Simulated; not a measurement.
# PbSe: the change of energy above lowest point with volume scale

Results calculated with an electronic-structure code, not measured. Free energy against uniform scaling of the volume at fixed shape and fractions; periodic cell, basis, potentials, k mesh and filling as listed.

The cell before it is scaled or strained (space group Cmcm, No. 63):
```
cell vectors (Å)
   2.1549    -6.1339     0.0000
   2.1549     6.1339     0.0000
   0.0000     0.0000     4.4505
atoms (fractions of the cell vectors)
Pb  0.63176  0.36824  0.75000
Pb  0.36824  0.63176  0.25000
Se  0.86129  0.13871  0.75000
Se  0.13871  0.86129  0.25000
```

Settings of every row: functional r2SCAN; dispersion none; potentials PAW; wave cutoff 571.44 eV; density cutoff 2285.8 eV; k mesh 6x6x4; k shift 0x0x0; occupations fixed; smearing width 0 eV; spin none.

Limits: no spin-orbit coupling, which can matter with elements this heavy; the cell comes from a prototype or a list of computed structures and needn't be the stable phase.

| row | volume scale | V (Å³/atom) | energy above lowest point (meV/atom) |
| --- | --- | --- | --- |
| 1 | 0.88 | 25.884 | 80.8 |
| 2 | 0.92 | 27.06 | 32.7 |
| 3 | 0.96 | 28.237 | ? |
| 4 | 1 | 29.413 | 0 |
| 5 | 1.04 | 30.59 | 7.4 |
| 6 | 1.08 | 31.766 | 26.7 |
| 7 | 1.12 | 32.943 | 55.4 |

Question: what energy above lowest point should row 3 give?

Worked fit of energy above lowest point. Take u = (V_r/V)^(2/3) − 1 with V_r = 30.002 Å³ an atom, which is twice the finite (Eulerian) strain; such expansions in the strain, on which the Birch-Murnaghan equation of state is built, carry the rest volume and the bulk modulus. The shown rows have u = 0.10343, 0.07123, 0.01331, -0.01286, -0.03737, -0.06044. Least squares give energy above lowest point = 2.08 − 288.75 × u + 9944.4 × u² + 1996 × u³ meV/atom; a parabola predicts inner rows, each left out in turn, worse (root mean square 0.34 against 0.059 meV/atom). All shown rows lie on it to the printed digit. Its lowest point lies at u = 0.0145, or V = 29.36 Å³ an atom, and the curvature there gives the bulk modulus at fixed shape and fractions, B = (4/9)(1 + u)² E″(u)/V = 50.1 GPa. Letting shape and atoms relax would as a rule lower it, by much in layered, chain or molecular crystals. The withheld row has u = 0.04125, so the fit gives 2.08 − 288.75 × (0.04125) + 9944.4 × (0.04125)² + 1996 × (0.04125)³ = 7.2 meV/atom.

The calculation gave 7.2 meV/atom. The fit meets it to the printed digit.

Time and hardware: 7 timed runs behind this (inputs of 4 atoms) took 19 to 23 s of wall time each (median 19 s), on one thread of Arm Neoverse V1. The hosts were shared, so the times are rough. The program was a development build.
